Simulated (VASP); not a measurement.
# SrTe (Pm-3m) in VASP: reference runs

How does SrTe come out in PBE? The cell is run as given and disturbed, and energy against volume gives the equilibrium volume and stiffness.

Everything below comes from runs of VASP 6.6.1. Logs are shortened: lines on timing, memory, paths and dates and some standing lists are left out, and cuts for length are marked.

## (1) The crystal as given

The structure is cubic, space group Pm-3m (No. 221). Conventional cell: a = 4.088 Å, b = 4.088 Å, c = 4.088 Å, α = 90.00°, β = 90.00°, γ = 90.00°. Te (site symmetry m-3m) is surrounded by 8 Sr at 3.54 Å. Sr (site symmetry m-3m) has 8 Te at 3.54 Å as nearest neighbours.

The cell comes from a database or a generator and needn't be the stable form of this composition.

## (2) Single point, PBE

Input file INCAR:

```
SYSTEM = SrTe
PREC = Accurate
ENCUT = 520
EDIFF = 1E-7
ISMEAR = -1
SIGMA = 0.05
LREAL = .False.
LASPH = .True.
NELM = 60
ALGO = Normal
ISIF = 2
LWAVE = .False.
LCHARG = .True.
GGA = PE
LELF = .True.
LVHAR = .True.
NBANDS = 15
```

Input file KPOINTS:

```
Automatic mesh
0
Gamma
  7 7 7
  0 0 0
```

Input file POSCAR:

```
SrTe
1.0
    4.0879160000      0.0000000000      0.0000000000
    0.0000000000      4.0879160000      0.0000000000
    0.0000000000      0.0000000000      4.0879160000
Te Sr
1 1
Direct
    0.5000000000      0.5000000000      0.5000000000
    0.0000000000      0.0000000000      0.0000000000
```

Potentials or basis: VASP PAW PBE potentials, release 64 (Te, Sr_sv).

Started as:

```sh
$ cat potpaw_PBE.64/Te/POTCAR potpaw_PBE.64/Sr_sv/POTCAR > POTCAR
$ mpirun -np 1 vasp_std > vasp.out
```

OUTCAR:

```text
SYSTEM = SrTe
   PREC = Accurate
   ENCUT = 520
   EDIFF = 1E-7
   ISMEAR = -1
   LREAL = .False.
   LASPH = .True.
   NELM = 60
   ISIF = 2
   GGA = PE

 ion  position               nearest neighbor table
   1  0.500  0.500  0.500-   2 3.54   2 3.54   2 3.54   2 3.54   2 3.54   2 3.54   2 3.54   2 3.54

   2  0.000  0.000  0.000-   1 3.54   1 3.54   1 3.54   1 3.54   1 3.54   1 3.54   1 3.54   1 3.54

  LATTYP: Found a simple cubic cell.
 ALAT       =     4.0879160000

  Lattice vectors:

 A1 = (   4.0879160000,   0.0000000000,   0.0000000000)
 A2 = (   0.0000000000,   4.0879160000,   0.0000000000)
 A3 = (   0.0000000000,   0.0000000000,   4.0879160000)

Analysis of symmetry for initial positions (statically):
=====================================================================
 Subroutine PRICEL returns:
 Original cell was already a primitive cell.

 Routine SETGRP: Setting up the symmetry group for a
 simple cubic supercell.

 Subroutine GETGRP returns: Found 48 space group operations
 (whereof 48 operations were pure point group operations)
 out of a pool of 48 trial point group operations.

The static configuration has the point symmetry O_h .

Analysis of symmetry for dynamics (positions and initial velocities):
=====================================================================
 Subroutine PRICEL returns:
 Original cell was already a primitive cell.

 Routine SETGRP: Setting up the symmetry group for a
 simple cubic supercell.

 Subroutine GETGRP returns: Found 48 space group operations
 (whereof 48 operations were pure point group operations)
 out of a pool of 48 trial point group operations.

The dynamic configuration has the point symmetry O_h .

 Subroutine INISYM returns: Found 48 space group operations
 (whereof 48 operations are pure point group operations),
 and found     1 'primitive' translations

----------------------------------------------------------------------------------------

                                     Primitive cell

  volume of cell :      68.3134

  direct lattice vectors                    reciprocal lattice vectors
     4.087916000  0.000000000  0.000000000     0.244623422  0.000000000  0.000000000
     0.000000000  4.087916000  0.000000000     0.000000000  0.244623422  0.000000000
     0.000000000  0.000000000  4.087916000     0.000000000  0.000000000  0.244623422

  length of vectors
     4.087916000  4.087916000  4.087916000     0.244623422  0.244623422  0.244623422

  position of ions in fractional coordinates (direct lattice)
     0.500000000  0.500000000  0.500000000
     0.000000000  0.000000000  0.000000000

  ion indices of the primitive-cell ions
   primitive index   ion index
                 1           1
                 2           2

----------------------------------------------------------------------------------------

 KPOINTS: Automatic mesh

Automatic generation of k-mesh.
 Grid dimensions read from file:
 generate k-points for:    7    7    7

 Generating k-lattice:

  Cartesian coordinates                     Fractional coordinates (reciprocal lattice)
     0.034946203  0.000000000  0.000000000     0.142857143  0.000000000  0.000000000
     0.000000000  0.034946203  0.000000000     0.000000000  0.142857143  0.000000000
     0.000000000  0.000000000  0.034946203     0.000000000  0.000000000  0.142857143

  Length of vectors
     0.034946203  0.034946203  0.034946203

  Shift w.r.t. Gamma in fractional coordinates (k-lattice)
     0.000000000  0.000000000  0.000000000

 Subroutine IBZKPT returns following result:
 ===========================================

 Found     20 irreducible k-points:

 Following reciprocal coordinates:
            Coordinates               Weight
  0.000000  0.000000  0.000000      1.000000
  0.142857  0.000000  0.000000      6.000000
  0.285714  0.000000  0.000000      6.000000
  0.428571  0.000000  0.000000      6.000000
  0.142857  0.142857  0.000000     12.000000
  0.285714  0.142857  0.000000     24.000000
[... 12 lines left out ...]
  0.428571  0.428571  0.285714     24.000000
  0.428571  0.428571  0.428571      8.000000
   k-points           NKPTS =     20   k-points in BZ     NKDIM =     20   number of bands    NBANDS=     15
   number of dos      NEDOS =    301   number of ions     NIONS =      2
   total plane-waves  NPLWV =  27000
   dimension x,y,z NGX =    30 NGY =   30 NGZ =   30
   dimension x,y,z NGXF=    60 NGYF=   60 NGZF=   60
   ions per type =               1   1
   NGX,Y,Z   is equivalent  to a cutoff of  12.20, 12.20, 12.20 a.u.
   NGXF,Y,Z  is equivalent  to a cutoff of  24.40, 24.40, 24.40 a.u.
 SYSTEM =  SrTe
   PREC   = accura    normal or accurate (medium, high low for compatibility)
   ISTART =      0    job   : 0-new  1-cont  2-samecut
   ICHARG =      2    charge: 1-file 2-atom 10-const
   ISPIN  =      1    spin polarized calculation?
   LNONCOLLINEAR =      F non collinear calculations
   LSORBIT =      F    spin-orbit coupling
   LASPH  =      T    aspherical Exc in radial PAW
   ENCUT  =  520.0 eV  38.22 Ry    6.18 a.u.   7.60  7.60  7.60*2*pi/ulx,y,z
   NELM   =     60;   NELMIN=  2; NELMDL= -5     # of ELM steps
   EDIFF  = 0.1E-06   stopping-criterion for ELM
   LREAL  =      F    real-space projection
   EDIFFG = 0.1E-05   stopping-criterion for IOM
   NSW    =      0    number of steps for IOM
   IBRION =     -1    ionic relax: 0-MD 1-quasi-New 2-CG
   NFREE  =      0    steps in history (QN), initial steepest desc. (CG)
   ISIF   =      2    stress and relaxation
   ISYM   =      2    0-nonsym 1-usesym 2-fastsym
   POTIM  = 0.5000    time-step for ionic-motion
   TEBEG  =    0.0;   TEEND  =   0.0 temperature during run
   PSTRESS=    0.0 pullay stress
   NELECT =      16.0000    total number of electrons
   NUPDOWN=      -1.0000    fix difference up-down
   EMIN   =  10.00;   EMAX   =-10.00  energy-range for DOS
   EFERMI =   0.00;   METHOD = LEGACY
   ISMEAR =    -1;   SIGMA  =   0.05  broadening in eV -4-tet -1-fermi 0-gaus
   EFERMI_NEDOS =   21; number of points for ismear=-14 and -15
   IALGO  =     38    algorithm
   IMIX   =      4    mixing-type and parameters
     AMIX     =   0.40;   BMIX     =  1.00
     AMIX_MAG =   1.60;   BMIX_MAG =  1.00
  volume/ion in A,a.u.               =      34.16       230.50
  Fermi-wavevector in a.u.,A,eV,Ry     =   1.009128  1.906975 13.855344  1.018339
  Thomas-Fermi vector in A             =   2.142037
   LORBIT       =      0    0 simple, 1 ext, 2 COOP (PROOUT), +10 PAW based schemes
   GGA     = PE    functional components
   LHFCALC =     F    Hartree Fock is set to
   AEXX    =    0.0000 exact exchange contribution
   IVDW    =     0    specifies the selected vdW correction
   LEPSILON=     F    determine dielectric tensor
   LRPA    =     F    only Hartree local field effects (RPA)
 non-spin polarized calculation
  energy-cutoff  :      520.00
  volume of cell :       68.31
 maximum number of plane-waves:      1850
   NGX = 15   NGY = 15   NGZ = 15

 number of electron      16.0000000 magnetization

 Free energy of the ion-electron system (eV)
  ---------------------------------------------------
  ext. energy  EPLUGINS =         0.00000000
  ---------------------------------------------------
  free energy    TOTEN  =        -7.78544016 eV

  energy without entropy =       -7.78542824  energy(sigma->0) =       -7.78543420

 E-fermi :   4.8229     XC(G=0):  -8.9435

 val. band max:        4.3905904493   @ k =   0.4286   0.4286   0.0000
 cond. band min:       5.2555951815   @ k =   0.4286   0.4286   0.0000
 fundamental gap:      0.8650047322
 Fermi energy:         4.8229020842

 k-point     1 :       0.0000    0.0000    0.0000
  band No.  band energies     occupation
      1     -31.5130      2.00000
      2     -13.4405      2.00000
      3     -13.4405      2.00000
      4     -13.4405      2.00000
      5      -6.5246      2.00000
      6       3.8011      2.00000
      7       3.8011      2.00000
      8       3.8011      2.00000
      9       5.4361      0.00001
     10       5.4361      0.00001
     11       6.2143      0.00000
     12       9.1433      0.00000
     13       9.1433      0.00000
     14       9.1433      0.00000
     15      12.9458      0.00000

 k-point     2 :       0.1429    0.0000    0.0000
  band No.  band energies     occupation
      1     -31.5113      2.00000
      2     -13.4786      2.00000
      3     -13.4369      2.00000
      4     -13.4369      2.00000
      5      -6.4124      2.00000
      6       2.6553      2.00000
      7       3.7597      2.00000
      8       3.7597      2.00000
      9       5.5634      0.00000
     10       6.0129      0.00000
     11       7.2294      0.00000
     12       9.2014      0.00000
     13       9.2080      0.00000
     14       9.2080      0.00000
     15      11.9739      0.00000

 k-point     3 :       0.2857    0.0000    0.0000
  band No.  band energies     occupation
      1     -31.5076      2.00000
      2     -13.5624      2.00000
      3     -13.4288      2.00000
      4     -13.4288      2.00000
      5      -6.1386      2.00000
      6       1.2330      2.00000
      7       3.6630      2.00000
      8       3.6630      2.00000
      9       5.9070      0.00000
     10       7.0305      0.00000
     11       8.7605      0.00000
     12       9.3413      0.00000
     13       9.4911      0.00000
     14       9.4911      0.00000
     15      10.5627      0.00000
[... 271 lines left out ...]
 k-point    19 :       0.4286    0.4286    0.2857
  band No.  band energies     occupation
      1     -31.4914      2.00000
      2     -13.5675      2.00000
      3     -13.5654      2.00000
      4     -13.5040      2.00000
      5      -5.4217      2.00000
      6       1.4351      2.00000
      7       1.4479      2.00000
      8       2.2113      2.00000
      9       6.4132      0.00000
     10       7.5526      0.00000
     11       7.6307      0.00000
     12      10.1044      0.00000
     13      10.4800      0.00000
     14      10.7808      0.00000
     15      11.3977      0.00000

 k-point    20 :       0.4286    0.4286    0.4286
  band No.  band energies     occupation
      1     -31.4886      2.00000
      2     -13.5580      2.00000
      3     -13.5556      2.00000
      4     -13.5556      2.00000
      5      -5.2547      2.00000
      6       1.3542      2.00000
      7       1.3542      2.00000
      8       1.4748      2.00000
      9       7.3296      0.00000
     10       7.7020      0.00000
     11       7.7020      0.00000
     12      10.7315      0.00000
     13      10.7315      0.00000
     14      10.7876      0.00000
     15      11.1307      0.00000

------------------------ aborting loop because EDIFF is reached ----------------------------------------

  FORCE on cell =-STRESS in cart. coord.  units (eV):
  Direction    XX          YY          ZZ          XY          YZ          ZX
  --------------------------------------------------------------------------------------
  -------------------------------------------------------------------------------------
  Total        0.0207133      0.0207133      0.0207133     -0.0000000     -0.0000000     -0.0000000
  in kB        0.4857972      0.4857972      0.4857972     -0.0000000     -0.0000000     -0.0000000
  external PRESSURE =       0.4857972 kB  Pullay stress =       0.0000000 kB

 VOLUME and BASIS-vectors are now :
 -----------------------------------------------------------------------------
  energy-cutoff  :      520.00
  volume of cell :       68.31
      direct lattice vectors                 reciprocal lattice vectors
     4.087916000  0.000000000  0.000000000     0.244623422  0.000000000  0.000000000
     0.000000000  4.087916000  0.000000000     0.000000000  0.244623422  0.000000000
     0.000000000  0.000000000  4.087916000     0.000000000  0.000000000  0.244623422

 POSITION                                       TOTAL-FORCE (eV/Angst)
 -----------------------------------------------------------------------------------
      2.04396      2.04396      2.04396         0.000000      0.000000      0.000000
      0.00000      0.00000      0.00000         0.000000      0.000000      0.000000
 -----------------------------------------------------------------------------------
    total drift:                                0.000000     -0.000000     -0.000000

  FREE ENERGIE OF THE ION-ELECTRON SYSTEM (eV)
  ---------------------------------------------------
  free  energy   TOTEN  =        -7.7854401641 eV

  energy  without entropy=       -7.7854282359  energy(sigma->0) =       -7.78543420
```

It took 19 s on 1 thread of Intel Xeon Platinum 8488C (Sapphire Rapids), shared host; peak memory 0.17 GiB.

Results:

```
Free energy            : -7.7854 eV
Pressure               : 0.0 GPa
Band gap on the k mesh : 0.87 eV, direct
```

Caveat: spin-orbit coupling is left out, which moves the levels of the heavy elements; an odd mesh through Γ misses points on the zone boundary, where band edges often lie.

## (3) Single point, PBE (atoms moved at random, drawn with an rms of 0.05 Å)

Input file INCAR:

```
SYSTEM = SrTe
ALGO = Normal
EDIFF = 1E-7
ENCUT = 520
GGA = PE
ISIF = 2
ISMEAR = -1
LASPH = .True.
LCHARG = .False.
LREAL = .False.
LWAVE = .False.
NBANDS = 15
NELM = 80
PREC = Accurate
SIGMA = 0.05
```

Input file KPOINTS:

```
k-points
0
Gamma
  7 7 7
  0 0 0
```

Input file POSCAR:

```
SrTe
1.0
    4.0879160000      0.0000000000      0.0000000000
    0.0000000000      4.0879160000      0.0000000000
    0.0000000000      0.0000000000      4.0879160000
Te Sr
1 1
Direct
    0.5036500000      0.4972950000      0.4973580000
    0.0015430000     -0.0157960000     -0.0035540000
```

Potentials or basis: VASP PAW PBE potentials, release 64 (Te, Sr_sv).

Started as:

```sh
$ cat potpaw_PBE.64/Te/POTCAR potpaw_PBE.64/Sr_sv/POTCAR > POTCAR
$ mpirun -np 1 vasp_std > vasp.out
```

OUTCAR:

```text
SYSTEM = SrTe
   EDIFF = 1E-7
   ENCUT = 520
   GGA = PE
   ISIF = 2
   ISMEAR = -1
   LASPH = .True.
   LREAL = .False.
   NELM = 80
   PREC = Accurate

 ion  position               nearest neighbor table
   1  0.504  0.497  0.497-   2 3.50   2 3.51   2 3.51   2 3.52   2 3.56   2 3.57   2 3.57   2 3.58

   2  0.002  0.984  0.996-   1 3.50   1 3.51   1 3.51   1 3.52   1 3.56   1 3.57   1 3.57   1 3.58

  LATTYP: Found a simple cubic cell.
 ALAT       =     4.0879160000

  Lattice vectors:

 A1 = (   4.0879160000,   0.0000000000,   0.0000000000)
 A2 = (   0.0000000000,   4.0879160000,   0.0000000000)
 A3 = (   0.0000000000,   0.0000000000,   4.0879160000)

Analysis of symmetry for initial positions (statically):
=====================================================================
 Subroutine PRICEL returns:
 Original cell was already a primitive cell.

 Routine SETGRP: Setting up the symmetry group for a
 simple cubic supercell.

 Subroutine GETGRP returns: Found  1 space group operations
 (whereof  1 operations were pure point group operations)
 out of a pool of 48 trial point group operations.

[... 176 lines left out ...]
      6       3.7913      2.00000
      7       3.7993      2.00000
      8       3.7995      2.00000
      9       5.4357      0.00001
     10       5.4514      0.00001
     11       6.2142      0.00000
     12       9.1421      0.00000
     13       9.1464      0.00000
     14       9.1465      0.00000
[... 401 lines left out ...]
      2     -13.5539      2.00000
      3     -13.4609      2.00000
      4     -13.4242      2.00000
      5      -6.0699      2.00000
      6       1.3504      2.00000
      7       2.9563      2.00000
      8       3.7350      2.00000
      9       6.2106      0.00000
     10       7.3936      0.00000
     11       8.1299      0.00000
     12       8.6158      0.00000
     13       9.9322      0.00000
     14      10.2985      0.00000
     15      11.0823      0.00000

 [... further k-points ...]

------------------------ aborting loop because EDIFF is reached ----------------------------------------

  FORCE on cell =-STRESS in cart. coord.  units (eV):
  Direction    XX          YY          ZZ          XY          YZ          ZX
  --------------------------------------------------------------------------------------
  -------------------------------------------------------------------------------------
  Total        0.0297136      0.0296689      0.0296616      0.0035667      0.0015446      0.0002483
  in kB        0.6968825      0.6958353      0.6956642      0.0836507      0.0362266      0.0058233
  external PRESSURE =       0.6961273 kB  Pullay stress =       0.0000000 kB

 VOLUME and BASIS-vectors are now :
 -----------------------------------------------------------------------------
  energy-cutoff  :      520.00
  volume of cell :       68.31
      direct lattice vectors                 reciprocal lattice vectors
     4.087916000  0.000000000  0.000000000     0.244623422  0.000000000  0.000000000
     0.000000000  4.087916000  0.000000000     0.000000000  0.244623422  0.000000000
     0.000000000  0.000000000  4.087916000     0.000000000  0.000000000  0.244623422

 POSITION                                       TOTAL-FORCE (eV/Angst)
 -----------------------------------------------------------------------------------
      2.05888      2.03290      2.03316        -0.008060     -0.049562     -0.003483
      0.00631      4.02334      4.07339         0.008060      0.049562      0.003483
 -----------------------------------------------------------------------------------
    total drift:                                0.000006      0.000017     -0.000010

  FREE ENERGIE OF THE ION-ELECTRON SYSTEM (eV)
  ---------------------------------------------------
  free  energy   TOTEN  =        -7.7840788657 eV

  energy  without entropy=       -7.7840675091  energy(sigma->0) =       -7.78407319
```

Wall time 2 min (1 thread of Intel Xeon Platinum 8488C (Sapphire Rapids), shared host); peak memory 0.31 GiB.

What came out:

* Free energy: -7.7841 eV
* Pressure: 0.1 GPa
* Largest force: 0.050 eV/Å
* Band gap on the k mesh: 0.87 eV, direct

Forces in eV/Å, atoms in the order of the input:
```
Te  -0.008 -0.050 -0.003
Sr   0.008  0.050  0.003
```

Caveat: spin-orbit coupling is left out, which moves the levels of the heavy elements; an odd mesh through Γ misses points on the zone boundary, where band edges often lie.

## (4) Equation of state, PBE, 32.11 Å³/atom (volume scaled by 0.94)

Input file INCAR:

```
SYSTEM = SrTe
ALGO = Normal
EDIFF = 1E-7
ENCUT = 520
GGA = PE
ISIF = 2
ISMEAR = -1
LASPH = .TRUE.
LCHARG = .FALSE.
LREAL = .FALSE.
LWAVE = .FALSE.
NBANDS = 15
NELM = 100
PREC = Accurate
SIGMA = 0.05
```

Input file KPOINTS:

```
k-points
0
G
  7 7 7
  0 0 0
```

Input file POSCAR:

```
SrTe
1.0
    4.0044657272      0.0000000000      0.0000000000
    0.0000000000      4.0044657272      0.0000000000
    0.0000000000      0.0000000000      4.0044657272
Te Sr
1 1
Direct
    0.5000000000      0.5000000000      0.5000000000
    0.0000000000      0.0000000000      0.0000000000
```

Started as:

```sh
$ cat potpaw_PBE.64/Te/POTCAR potpaw_PBE.64/Sr_sv/POTCAR > POTCAR
$ mpirun -np 1 vasp_std > vasp.out
```

It took 17 s on 1 thread of Intel Xeon Platinum 8488C (Sapphire Rapids), shared host; peak memory 0.17 GiB.

Results (log left out):

| Property | Result |
| --- | --- |
| Free energy | -7.7534 eV |
| Pressure | 2.6 GPa |
| Band gap on the k mesh | 0.79 eV, direct |

Caveat: spin-orbit coupling is left out, which moves the levels of the heavy elements; an odd mesh through Γ misses points on the zone boundary, where band edges often lie.

(Part 1 of 2 ends here.)
